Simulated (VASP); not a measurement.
Crystal: CeZn.

```
Ce Zn
1.0
     3.70000    0.00000    0.00000
     0.00000    3.70000    0.00000
     0.00000    0.00000    3.70000
Ce Zn
1 1
Direct
  0.50000 0.50000 0.50000
  0.00000 0.00000 0.00000
```

| Quantity | Value |
| --- | --- |
| Program | VASP 6.6.1 |
| Task | single point |
| Functional | PBE |
| Potentials or basis | VASP PAW PBE potentials, release 64 (Ce, Zn) |
| Cutoff | 520 eV |
| k mesh | 7 × 7 × 7 |
| Occupations | fermi-dirac, width 0.05 eV |
| Spin | collinear spin, ferromagnetic start |
| Starting moments | [1.0, 0.0] μB |

On this cell: pressure -2.3 GPa; largest force zero by symmetry; net moment 0.94 μB per cell; site moments Ce +0.77; Zn +0.01 μB; band gap on the k mesh none (metal or under the smearing width).

The same run follows on a disturbed copy (atoms moved at random, drawn with an rms of 0.05 Å):

```
CELL_PARAMETERS angstrom
3.70000 0.00000 0.00000
0.00000 3.70000 0.00000
0.00000 0.00000 3.70000
ATOMIC_POSITIONS crystal
Ce 0.50334 0.50307 0.49124
Zn 0.98204 0.99871 0.00290
```

Task: What does the disturbed cell give?

Result: The energy (extrapolated to zero smearing) moves by +4.0 meV/atom; pressure -2.2 GPa; largest force 0.205 eV/Å; net moment 0.97 μB per cell; site moments Ce +0.79; Zn +0.01 μB; band gap on the k mesh none (metal or under the smearing width).

Forces on the atoms (eV/Å):
```
Ce  -0.176 -0.037  0.100
Zn   0.176  0.037 -0.100
```

Stress tensor (GPa, compression positive):
```
-2.25  0.03 -0.09
 0.03 -2.17 -0.02
-0.09 -0.02 -2.17
```

Caveats: the magnetic or orbital state may not be the lowest; spin-orbit coupling is left out, which moves the levels of the heavy elements; without U or exact exchange the f levels are misplaced, which can close gaps and shift moments and volumes.

Of two timed runs behind this (PBE single point; inputs of 2 atoms), the shorter took 39 s of wall time and the longer 8.9 min, on one MPI rank of AMD EPYC 9R45 (Zen 5). Launch command: `mpirun -np 1 vasp_std > vasp.out`. The hosts were shared with other jobs.
